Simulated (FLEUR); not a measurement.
## TlCl under changes of volume

One of the cells (28.179 Å³/atom); the others are scaled copies at fixed shape and fractional positions:

```
Tl Cl
1.0
     3.83400    0.00000    0.00000
     0.00000    3.83400    0.00000
     0.00000    0.00000    3.83400
Tl Cl
1 1
Direct
  0.00000 0.00000 0.00000
  0.50000 0.50000 0.50000
```

| Item | Value |
| --- | --- |
| Program | FLEUR MaX-R8.1 (later development tree) |
| Functional | PBEsol |
| Potentials or basis | all-electron |
| Basis | FLAPW |
| Kmax | 4.1 1/bohr |
| k mesh | 7 × 7 × 7 |
| Occupations | fermi-dirac, width 0.05 eV |
| Spin | no spin polarisation |

```tsv
volume (Å³/atom)	energy over the lowest point (meV/atom)	gap on the mesh (eV)
26.488	0.02	2.34
27.052	0.00	2.37
27.615	2.05	2.39
28.179	5.93	2.42
28.743	11.39	2.45
29.306	18.29	2.47
29.870	?	?
```

Task: What does the run at 29.870 Å³/atom give?

Result: Energy over the lowest point 26.41 meV/atom; gap on the mesh 2.49 eV.

Worked out: A Birch-Murnaghan fit of order 3 (a polynomial in V^(-2/3)) to the other rows has its minimum at 26.77 Å³/atom with B0 = V·E''(V) = 30 GPa and B' = 4.9. It gives 26.44 meV/atom at 29.870 Å³/atom, against the run's 26.41. A straight line through the other rows of the gap, of slope 1.3 eV per unit of ln V (its deformation potential), extrapolates to 2.50 eV, against the run's 2.49.

Energies are extrapolated to zero smearing.

Caveats: spin-orbit coupling is left out, which as a rule narrows the gap of such compounds by several tenths of an eV; an odd mesh through Γ misses points on the zone boundary, where band edges often lie.

Timing: 7 timed runs behind this (PBEsol equation of state; inputs of 2 atoms) needed 29 to 32 s of wall time each (median 29 s), on one thread of Intel Xeon 6975P-C (Granite Rapids). Launch command: `inpgen -f crystal.txt -profile fastHighL; fleur_MPI`. The hosts were shared, so the times are rough.
